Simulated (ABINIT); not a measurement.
## In2Pt (Damiaoite): single point with PBE

The system is In2Pt (Damiaoite).

```xyz
3
Lattice="0.0000 3.1820 3.1820 3.1820 0.0000 3.1820 3.1820 3.1820 0.0000" Properties=species:S:1:pos:R:3 pbc="T T T"
Pt    0.0000    0.0000    0.0000
In    4.7730    4.7730    4.7730
In    1.5910    1.5910    1.5910
```

* Program: ABINIT 10.8.3 (patched build)
* Task: single point
* Functional: PBE
* Potentials or basis: PseudoDojo NC SR PBE v0.4 stringent
* Cutoff: 1143 eV
* k mesh: 7 × 7 × 7
* Occupations: fermi-dirac, width 0.05 eV
* Spin: no spin polarisation

```json
{"Pressure": "5.6 GPa", "Band gap on the k mesh": "none (metal or under the smearing width)", "Valence electrons inside the program's atomic spheres": "Pt 14.59; In 17.85"}
```

Levels at points of the mesh, in eV from the Fermi level:
| k point | band 28 | band 29 | band 30 | band 31 | band 32 | band 33 |
| --- | --- | --- | --- | --- | --- | --- |
| (0.00, 0.00, 0.00) | -2.87 | 1.06 | 4.47 | 4.47 | 4.47 | 4.77 |

Wall time 2.9 min on 1 thread of Arm Neoverse V1, on a shared host, peak memory 0.15 GiB.

The run has no spin-orbit coupling, so splittings on Pt are missing.
